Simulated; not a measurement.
Predict the output of the script below (unnamed code through its Python package).

The script, `inho2.py`:
```python
"""Chain to YAML and back, for InHO2."""

from pathlib import Path
import logging
import sys

import dft as az

logging.basicConfig(stream=sys.stdout, format="%(levelname)s:%(name)s:%(message)s")
log = logging.getLogger("dft_job")
log.setLevel(logging.INFO)


def main() -> None:
    inho2 = (
        az.Lattice.of((4.523933, 0.0, 0.0), (0.0, 5.280579, 0.0), (0.0, 0.0, 3.288505))
        .atom("In", (0.5, 0.5, 0.5))
        .atom("In", (0.0, 0.0, 0.0))
        .atom("H", (0.5, 0.0, 0.5))
        .atom("H", (0.0, 0.5, 0.0))
        .atom("O", (0.279656, 0.869369, 0.5))
        .atom("O", (0.720344, 0.130631, 0.5))
        .atom("O", (0.220344, 0.369369, 0.0))
        .atom("O", (0.779656, 0.630631, 0.0))
    )

    calculation = (
        inho2.calculation()
        .functional(az.Functional.R2SCAN)
        .basis(12 * az.Ha, density_ratio=8)
        .kpoints(spacing=0.32)
        .occupations(az.OccupationsMethod.FIXED)
        .optics(broadening_width=0.1)
    )
    Path("written.yaml").write_text(calculation.to_yaml())
    back = az.Calculation.from_yaml("written.yaml")
    print(back.to_python())
    print("same input:", back.to_yaml() == calculation.to_yaml())


if __name__ == "__main__":
    main()
```

`python inho2.py` gives:
```text
(
    az.Lattice.of(((4.523933, 0.0, 0.0), (0.0, 5.280579, 0.0), (0.0, 0.0, 3.288505)))
    .atom("In", (0.5, 0.5, 0.5))
    .atom("In", (0.0, 0.0, 0.0))
    .atom("H", (0.5, 0.0, 0.5))
    .atom("H", (0.0, 0.5, 0.0))
    .atom("O", (0.279656, 0.869369, 0.5))
    .atom("O", (0.720344, 0.130631, 0.5))
    .atom("O", (0.220344, 0.369369, 0.0))
    .atom("O", (0.779656, 0.630631, 0.0))
    .calculation()
    .basis(cutoff=326.536634951856, density_ratio=8)
    .kpoints(spacing=0.32)
    .functional("r2scan")
    .occupations(method="fixed")
    .optics(broadening_width=0.1)
)

same input: True
```

It writes `written.yaml`:
```yaml
crystal:
  lattice:
    - [4.523933, 0.0, 0.0]
    - [0.0, 5.280579, 0.0]
    - [0.0, 0.0, 3.288505]
  atoms:
    - { symbol: In, position: [0.5, 0.5, 0.5] }
    - { symbol: In, position: [0.0, 0.0, 0.0] }
    - { symbol: H, position: [0.5, 0.0, 0.5] }
    - { symbol: H, position: [0.0, 0.5, 0.0] }
    - { symbol: O, position: [0.279656, 0.869369, 0.5] }
    - { symbol: O, position: [0.720344, 0.130631, 0.5] }
    - { symbol: O, position: [0.220344, 0.369369, 0.0] }
    - { symbol: O, position: [0.779656, 0.630631, 0.0] }
basis:
  ecutwfc: 326.536634951856
  ecutrho_ratio: 8
kpoints:
  mp_grid:
    kspacing: 0.32
hamiltonian:
  xc: r2scan
scf:
  occupations:
    method: fixed
output:
  optics:
    sigma: 0.1
```

The input is only written out: it wasn't run, and its settings aren't tested. The structure comes from a database and needn't be a stable phase.

The run behind this (8 atoms in its input) took 0.3 s of wall time on one thread of Intel Xeon 6975P-C (Granite Rapids). The host was shared, and the program was a development build.
